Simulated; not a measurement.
Mo2C under changes of volume

One of the cells (12.507 Å³/atom); the others are scaled copies at fixed shape and fractional positions:

```
Mo C
1.0
     3.05605    0.00000    0.00000
    -1.52802    2.64662    0.00000
     0.00000    0.00000    4.63896
Mo C
2 1
Direct
  0.66667 0.33333 0.75023
  0.33333 0.66667 0.24977
  0.00000 0.00000 0.50000
```

The cell comes from a database or a generator and needn't be the stable form of this composition.

* Program: an electronic-structure code
* Functional: PBEsol
* Potentials or basis: all-electron LAPW, scalar-relativistic
* Cutoff: 328 eV (chosen from the basis error)
* Basis error allowed: 0.001 eV/atom
* k mesh: 10 × 10 × 6
* Occupations: fermi-dirac, width 0.05 eV
* Spin: no spin polarisation

| volume (Å³/atom) | energy over the lowest point (meV/atom) | pressure (GPa) | largest force (eV/Å) |
| --- | --- | --- | --- |
| 11.757 | 23.10 | 15.0 | 0.565 |
| 12.007 | 5.84 | 7.3 | 0.316 |
| 12.257 | 0.00 | 0.4 | 0.088 |
| 12.507 | ? | ? | ? |
| 12.757 | 18.05 | -11.4 | 0.319 |
| 13.007 | 39.94 | -16.4 | 0.500 |
| 13.257 | 69.23 | -20.9 | 0.668 |

Task: What does the run at 12.507 Å³/atom give?

Result: Energy over the lowest point 4.42 meV/atom; pressure -5.8 GPa; largest force 0.124 eV/Å.

Worked out: A Birch-Murnaghan fit of order 3 (a polynomial in V^(-2/3)) to the other rows has its minimum at 12.27 Å³/atom with B0 = V·E''(V) = 320 GPa and B' = 4.3 at fixed shape and positions, which overstates the stiffness. It gives 4.43 meV/atom at 12.507 Å³/atom, against the run's 4.42, and -dE/dV = -5.9 GPa, against -5.8.

Energies are extrapolated to zero smearing.

Time and hardware: 7 timed runs behind this (PBEsol single point; inputs of 3 atoms) took 22 to 24 s of wall time each (median 24 s), on 2 threads of Arm Neoverse V1. Launch command: `dft run input.yaml --threads 2 --pin off --max-ram 8192MiB --backend cpu --events-out ev --progress --plain --runs-dir out`. The hosts were shared, and the program was a development build.
